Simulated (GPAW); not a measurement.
Crystal: PtS.

```xyz
4
Lattice="3.4945 0.0000 0.0000 0.0000 3.4945 0.0000 0.0000 0.0000 6.1163" Properties=species:S:1:pos:R:3 pbc="T T T"
Pt    0.0000    1.7472    0.0000
Pt    1.7472    0.0000    3.0581
S     0.0000    0.0000    1.5291
S     0.0000    0.0000    4.5872
```

The cell comes from a database or a generator and needn't be the stable form of this composition.

- Program: GPAW 26.7.0
- Task: relaxation of cell and atoms
- Functional: PBEsol
- Dispersion: D3(BJ)+ATM
- Potentials or basis: PAW data sets generated in the run's folder for this functional
- Cutoff: 600 eV
- Basis: pw
- k mesh: 6 × 6 × 3
- Occupations: fermi-dirac, width 0.05 eV
- Spin: no spin polarisation

At the start: pressure -5.7 GPa; volume 18.67 Å³/atom.

Task: How do energy, volume and symmetry change on relaxing?

Result: Over 9 steps the energy falls by 12.7 meV/atom and the volume is 17.95 Å³/atom (-3.9 %); space group P4_2/mmc (No. 131, to 0.05 Å).

Step by step:
```tsv
step	energy change (eV)	largest force (eV/Å)	pressure (GPa)	volume (Å³)
1	0.0000	0.0000	-5.69	74.69
2	-0.0172	0.0000	-4.67	74.16
3	-0.0487	0.0000	0.24	71.89
4	-0.0490	0.0000	-0.06	72.01
5	-0.0493	0.0000	-0.23	72.06
6	-0.0501	0.0001	-0.45	72.09
7	-0.0506	0.0001	-0.38	71.98
8	-0.0507	0.0001	-0.13	71.83
9	-0.0507	0.0001	-0.02	71.78
```

Final structure:
```
Pt S
1.0
     3.43813    0.00000    0.00000
     0.00000    3.43813    0.00000
     0.00000    0.00000    6.07275
Pt S
2 2
Direct
  0.00000 0.50000 0.00000
  0.50000 0.00000 0.50000
  0.00000 0.00000 0.25000
  0.00000 0.00000 0.75000
```

Caveat: the real-space grid changes only in steps as the cell moves.

Time and hardware: the GPAW run behind this (4 atoms in its input) needed 6.3 min on one thread of Arm Neoverse V1. The host was shared with other jobs, which can slow a run.
